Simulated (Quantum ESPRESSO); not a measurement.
# Cu2O (Cuprite): equation of state with PBE

**The experiment to reproduce.**

From “Phonons, Nature of Bonding and Their Relation to Anomalous Thermal Expansion Behavior of M2O (M=Au, Ag, Cu)”, 2013, arxiv:1311.4701, for a bulk crystal of Cu2O: bulk modulus 112 GPa.

Crystal: Cu2O (Cuprite).

```
Cu O
1.0
     4.26000    0.00000    0.00000
     0.00000    4.26000    0.00000
     0.00000    0.00000    4.26000
Cu O
4 2
Direct
  0.75000 0.25000 0.75000
  0.75000 0.75000 0.25000
  0.25000 0.75000 0.75000
  0.25000 0.25000 0.25000
  0.50000 0.50000 0.50000
  0.00000 0.00000 0.00000
```

```yaml
Program: Quantum ESPRESSO 7.5
Task: equation of state
Functional: PBE
Potentials_or_basis: GBRV 1.5 PBE
Cutoff: 612 eV
Density_cutoff: 4898 eV
k_mesh: 6 × 6 × 6
Occupations: fermi-dirac, width 0.05 eV
Spin: no spin polarisation
```

```json
{
  "Equilibrium volume": "13.32 Å³/atom",
  "Bulk modulus": "112 GPa",
  "Pressure derivative of the bulk modulus": "4.6"
}
```

Energy against volume, from the lowest point:
```
volume (Å³/atom)  energy (meV/atom)
          12.112              45.41
          12.369              26.88
          12.627              13.61
          12.885               5.03
          13.142               0.63
          13.400               0.00
          13.658               2.77
```

All runs of the series together: 9 min on 2 threads of Arm Neoverse V1 (shared host).

Measured bulk modulus of Cu2O: 112 GPa (quoted in “Phonons, Nature of Bonding and Their Relation to Anomalous Thermal Expansion Behavior of M2O (M=Au, Ag, Cu)”, 2013, arxiv:1311.4701). This calculation gives 112 GPa (+0.4 %). The fit is for a static lattice scaled at fixed shape and fixed fractional positions.

Caveat: the run has no spin polarisation. PBE usually gives volumes a little too large and moduli too small.
